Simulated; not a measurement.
# LiBi: energy along a strain

LiBi, P4/mmm, a = 3.321 Å, c = 4.320 Å (as given, not relaxed at this level: 0.2 GPa). The structure is a Materials Project entry; whether it is the stable form wasn't checked. The program: r2SCAN, PAW, 500 eV, Γ-centred 14×14×12 mesh on 2 atoms, Gaussian smearing 0.15 eV; no spin polarisation. Cell vectors (Å): 3.321 0.000 0.000; 0.000 3.321 0.000; 0.000 0.000 4.320. The cell is strained by x per cent times the pattern (0 0 1 0 0 0) in the order xx yy zz yz xz xy (engineering shears), with fractional coordinates held. y is the free energy over the start, V0 = 23.816 Å³/atom.

| x (%) | y (meV/atom) |
| --- | --- |
| -6.00 | 13.55 |
| -3.00 | 3.04 |
| 0.00 | 0.00 |
| 1.50 | ? |
| 4.50 | 8.05 |
| 6.00 | 13.79 |

Problem. Fit y = c1 x + c2 x² + c3 x³ to the other rows, get the stiffness along the pattern, and predict the missing energy.

Solution. Least squares on the rows shown. y = 0.1597 x + 0.3797 x² − 0.003882 x³. The clamped-ion stiffness p·C·p = 2 × 3.797 eV × 160.2 / 23.816 Å³ = 51 GPa, which is C33 in these axes; c1 is there for the stress left in the start, which by itself gives a slope of 0.14 meV/atom per %. At x = 1.50 the fit asked for gives 1.08 meV/atom. The run gave 1.05 meV/atom, so the fit is 0.03 meV/atom too high, a small miss on the scale of the series.

Spin–orbit coupling is left out, which can shift energies with elements as heavy as these.

Time and hardware: 6 of the runs behind this (r2SCAN single point; inputs of 2 atoms) took 20 to 23 s of wall time each (median 21 s), on one thread (processor not recorded). The program was a development build.
